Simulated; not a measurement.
All numbers below come from an electronic-structure code, DFT, PBE, PAW with the program's default frozen-core files, scalar-relativistic.

Each compound is held at the geometry listed; prototypes and MP cells needn't be known phases (conventional cell, sites, settings):

GdSe: Fm-3m, a = 5.77 Å, b = 5.77 Å, c = 5.77 Å, α = 90.00°, β = 90.00°, γ = 90.00°; Gd 4a (0.000 0.000 0.000), Se 4b (0.500 0.000 0.000); COD 9008640, reported; 11×11×11 k mesh, smearing 0.03 eV, cell moment 6.7 μB from parallel starts
GdTe: Fm-3m, a = 6.23 Å, b = 6.23 Å, c = 6.23 Å, α = 90.00°, β = 90.00°, γ = 90.00°; Gd 4a (0.000 0.000 0.000), Te 4b (0.500 0.000 0.000); MP-relaxed cell mp-574283; 9×9×9 k mesh, smearing 0.05 eV, cell moment 6.8 μB from parallel starts
GdN: Fm-3m, a = 5.00 Å, b = 5.00 Å, c = 5.00 Å, α = 90.00°, β = 90.00°, γ = 90.00°; Gd 4a (0.000 0.000 0.000), N 4b (0.500 0.000 0.000); COD 9008638, reported; 13×13×13 k mesh, smearing 0.05 eV, cell moment 7.0 μB from parallel starts
GdBi: Fm-3m, a = 6.41 Å, b = 6.41 Å, c = 6.41 Å, α = 90.00°, β = 90.00°, γ = 90.00°; Gd 4a (0.000 0.000 0.000), Bi 4b (0.500 0.000 0.000); rocksalt type, relaxed by us; 11×11×11 k mesh, smearing 0.05 eV, cell moment 7.0 μB from parallel starts

Semilocal functionals without a Hubbard term describe localised f shells poorly; where the shell is localised, the real material differs.

Semilocal functionals give too small gaps and can close them; gaps under 0.4 eV may also close off the mesh.

No spin–orbit coupling, which matters for the heavy atoms here.

The table gives the Bader charge on Gd.

```tsv
compound	charge	gap
GdSe (Fm-3m)	+1.47 e	none
GdTe (Fm-3m)	+1.42 e	none
GdN (Fm-3m)	?	none
GdBi (Fm-3m)	+1.46 e	none
```

(1) Fill in "charge" for the row "GdN (Fm-3m)".

Results:

(1) +1.76 e.

Time and hardware: 4 timed runs behind this (inputs of 2 atoms) took 23 to 47 s of wall time each, on one thread of Arm Neoverse V1 or Intel Xeon Platinum 8488C (Sapphire Rapids), where recorded. Some hosts were shared with other jobs. The program was a development build.
